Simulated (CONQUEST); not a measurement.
# Pd under changes of volume

One of the cells (14.750 Å³/atom); the others are scaled copies at fixed shape and fractional positions:

```
Pd
1.0
     2.75277    0.00000    0.00000
     0.00000    2.75277    0.00000
     0.00000    0.00000    3.89300
Pd
2
Cartesian
  0.0000 0.0000 0.0000
  1.3764 1.3764 1.9465
```

| Item | Value |
| --- | --- |
| Program | CONQUEST 1.3 |
| Functional | PBE |
| Potentials or basis | PseudoDojo NC PBE, DZP, grid of 32 × 32 × 40 points |
| k mesh | 10 × 10 × 7 |
| Occupations | fermi-dirac, width 0.05 eV |
| Spin | no spin polarisation |

```tsv
volume (Å³/atom)	energy over the lowest point (meV/atom)	pressure (GPa)
13.865	?	?
14.160	68.58	18.9
14.455	38.80	13.8
14.750	18.04	9.2
15.045	5.37	4.9
15.340	0.00	1.4
15.635	0.45	-1.5
```

Task: What does the run at 13.865 Å³/atom give?

Result: Energy over the lowest point 108.12 meV/atom; pressure 24.6 GPa.

Worked out: A Birch-Murnaghan fit of order 3 (a polynomial in V^(-2/3)) to the other rows has its minimum at 15.46 Å³/atom with B0 = V·E''(V) = 166 GPa and B' = 6.1. It gives 108.99 meV/atom at 13.865 Å³/atom, against the run's 108.12, and -dE/dV = 25.1 GPa, against 24.6.

Energies are extrapolated to zero smearing.

Caveats: the basis of atomic orbitals isn't converged, which shifts pressures, moduli and gaps; the run breaks the cell's symmetry a little (some runs).

Timing: 7 timed runs behind this (PBE equation of state) needed 73 to 89 s of wall time each (median 78 s), on one thread of AMD EPYC 9B14 (Zen 4). Launch command: `OMP_NUM_THREADS=1 Conquest`. The hosts were shared, so the times are rough.
